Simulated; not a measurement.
Which YAML input does this script hand to the engine? (unnamed code's Python interface)

`relax_ths.py`:
```python
from pathlib import Path

import dft as az
import numpy as np


def main() -> None:
    vectors = np.array([
        [0.0, 2.841, 2.841],
        [2.841, 0.0, 2.841],
        [2.841, 2.841, 0.0],
    ])
    xtal = (
        az.Lattice.of(vectors)
        .atom("Th", (0.0, 0.0, 0.0))
        .atom("S", (0.5, 0.5, 0.5))
    )

    model = (
        xtal.move(0, to=(0.01759944, 0.01759944, -0.01759944)).calculation()
        .functional("lda")
        .basis(38 * az.Ry)
        .kpoints(5)
        .occupations(az.OccupationsMethod.COLD, width=0.1)
        .relax(force_tolerance=0.02)
        .density()
        .electron_localization_function()
        .output_files(volumetric_format="npy")
    )
    steps = []


    def follow(event):
        if event["event"] != "relax_step":
            return
        row = event["data"]
        steps.append(row)
        print(f"step {row['step']:3d}  E = {row['lagrangian_ev']:.5f} eV  largest force component = {row['allowed_force_max_ev_ang']:.4f} eV/A")


    res = model.session().plan(threads=1).execute(on_event=follow)
    r = res.report

    first, last = steps[0], steps[-1]
    symbols = [site.symbol for site in res.lattice.sites]
    print(f"energy gained {first['lagrangian_ev'] - last['lagrangian_ev']:.4f} eV in {len(steps) - 1} steps")

    print("atom   start x y z (A)              end x y z (A)")
    for symbol, a, b in zip(symbols, first["positions_ang"], last["positions_ang"]):
        print(f"{symbol:3s}", " ".join(f"{v:8.4f}" for v in a), "  ", " ".join(f"{v:8.4f}" for v in b))

    moved = np.linalg.norm(np.array(last["positions_ang"]) - np.array(first["positions_ang"]), axis=1)
    print("displacement by atom (A):", " ".join(f"{s}:{d:.3f}" for s, d in zip(symbols, moved)))

    print("%-22s %14.5f eV" % ("F = E - TS", r["free_energy_ev"]))
    print("%-22s %14.5f eV" % ("E", r["internal_energy_ev"]))
    print("%-22s %14.5f eV" % ("Harris-Foulkes", r["harris_foulkes_ev"]))
    print("%-22s %14.5f eV" % ("Fermi level", r["fermi_energy_ev"]))

    folder = Path(res.write_results("elf"))
    elf = np.load(folder / "elf.npy")
    peak = np.unravel_index(elf.argmax(), elf.shape)
    print(f"largest ELF {elf.max():.3f} at grid fractions", np.round(np.array(peak) / elf.shape, 3))
    for level in (0.2, 0.5, 0.7, 0.8, 0.9):
        print(f"share of the cell with ELF over {level}: {np.mean(elf > level):.3f}")


if __name__ == "__main__":
    main()
```

```console
$ python relax_ths.py
step   1  E = -13745.78907 eV  largest force component = 0.8341 eV/A
step   2  E = -13745.72113 eV  largest force component = 1.3893 eV/A
step   3  E = -13745.83030 eV  largest force component = 0.0007 eV/A
energy gained 0.0412 eV in 2 steps
atom   start x y z (A)              end x y z (A)
Th    0.0000   0.0000   0.1000      0.0000   0.0000   0.0500
S     2.8410   2.8410   2.8410      2.8410   2.8410   2.8910
displacement by atom (A): Th:0.050 S:0.050
F = E - TS               -13745.83030 eV
E                        -13745.82426 eV
Harris-Foulkes           -13745.83030 eV
Fermi level                  14.97355 eV
largest ELF 0.847 at grid fractions [0.767 0.433 0.4  ]
share of the cell with ELF over 0.2: 0.660
share of the cell with ELF over 0.5: 0.329
share of the cell with ELF over 0.7: 0.199
share of the cell with ELF over 0.8: 0.091
share of the cell with ELF over 0.9: 0.000
```

`input.yaml`:
```yaml
crystal:
  lattice:
    - [0.0, 2.841, 2.841]
    - [2.841, 0.0, 2.841]
    - [2.841, 2.841, 0.0]
  atoms:
    - { symbol: Th, position: [0.01759944, 0.01759944, -0.01759944] }
    - { symbol: S, position: [0.5, 0.5, 0.5] }
basis:
  ecutwfc: 517.016338673772
kpoints:
  mp_grid:
    grid: [5, 5, 5]
hamiltonian:
  xc: lda
scf:
  occupations:
    method: cold
    width: 0.1
relax:
  f_tol: 0.02
output:
  write_density: true
  volumetric_format: npy
  elf: true
```

Absolute energies stand on the zero of these potentials, so only differences at equal settings mean something. A total without «per atom» is that of the cell as typed. The mesh is modest for a metal, so energies can be off by several to tens of meV an atom and pressures by half a GPa or more; differences at equal mesh fare better. Only differences from the Fermi energy are physical; the zero of the scale is a convention. Energies along a relaxation are free energies. A last row that repeats the one before re-solves the same geometry more tightly. Spin-orbit coupling, which matters for elements this heavy, is left out. Grid values close to the nuclei reflect the PAW or pseudopotential construction, not the all-electron fields. The starting cell is as deposited in a crystallographic database; the results hold for this polymorph, which needn't be the stable one. The whole script took 4.7 s on 1 thread of Arm Neoverse V2, on a shared host, peak memory 0.39 GiB.

(Lines on the test bed's own set-up are left out of the output.)
